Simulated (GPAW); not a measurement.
Runs of GPAW 26.7.0 on TiNi. It takes space group Pm-3m (No. 221, cubic). Conventional cell: a = 2.988 Å, b = 2.988 Å, c = 2.988 Å, α = 90.00°, β = 90.00°, γ = 90.00°. Ni (site symmetry m-3m) is surrounded by 8 Ti at 2.59 Å. Around Ti (site symmetry m-3m) lie 8 Ni at 2.59 Å. The cell comes from a database or a generator and needn't be the stable form of this composition.

```tsv
task	level	potentials or basis	cell	eigensolver	optimizer	fmax	max steps	convergence	gap on the mesh (eV)	pressure (GPa)	moment (μB)	relaxed volume (Å³/atom)
relaxation of cell and atoms	BLYP+D3(BJ)	PAW data sets generated in the run's folder for this functional, pw	relaxed	davidson	BFGS	0.01 eV/Å	40	density=1e-05 forces=0.0001	none	0.0	0.00	12.80
band structure	PBEsol	PAW data sets generated in the run's folder for this functional, pw	as given	-	-	-	-	-	-	(a)	0.00	-
relaxation of cell and atoms	LDA	the program's PAW data sets (release 1.2.1) made for this functional, pw	relaxed	-	FIRE	0.05 eV/Å	40	density=1e-05 forces=0.0001	none	0.6	0.00	-
relaxation of cell and atoms	revPBE+D3(BJ)	the program's PAW data sets (release 1.2.1) made for this functional, pw	relaxed	-	BFGS	0.02 eV/Å	40	density=1e-05 forces=0.0001	none	0.2	0.00	12.87
relaxation of cell and atoms	revPBE+D4	the program's PAW data sets (release 1.2.1) made for this functional, pw	relaxed	-	FIRE	0.05 eV/Å	100	density=1e-05 forces=0.0001	none	0.5	0.00	-
relaxation of cell and atoms	PBEsol	PAW data sets generated in the run's folder for this functional, pw	relaxed	-	FIRE	0.01 eV/Å	100	density=1e-05 forces=0.0001	none	0.1	0.00	(b)
band structure	LDA	the program's PAW data sets (release 1.2.1) made for this functional, pw	as given	-	-	-	-	-	-	-8.5	0.00	-
relaxation of cell and atoms	RPBE+D4	the program's PAW data sets (release 1.2.1) made for this functional, pw	relaxed	-	LBFGS	0.02 eV/Å	40	density=1e-05 forces=0.0001	none	0.0	0.00	13.48
```

Alike in all rows: spin collinear, ferromagnetic start; k mesh 9 × 9 × 9; cutoff (eV) 600; smearing fermi-dirac 0.05 eV.

Question: Fill in the values left out.

Answer: (a) -2.6; (b) 13.14.

Caveats: the stock nickel data set gives pressures a few GPa off other programs; each step starts from the last one's moments, so a moment once lost doesn't come back (some runs); the real-space grid changes only in steps as the cell moves (some runs); pairwise dispersion overbinds metals, which lowers pressure and volume (some runs).

A gap of «none» marks a metal or a gap under the smearing width.

Runs at the PBE level aren't shown here.

Timing: 8 timed runs behind this (inputs of 2 atoms) took 81 s to 4.2 min of wall time each (median 2.3 min), on one thread of Arm Neoverse V1. For example: LDA band structure, 81 s; PBEsol band structure, 92 s; revPBE+D3(BJ) cell relaxation, 2.3 min; RPBE+D4 cell relaxation, 2.3 min; LDA cell relaxation, 4 min; PBEsol cell relaxation, 4.2 min. Each time covers all that its run computed. The hosts were shared, so the times are rough.
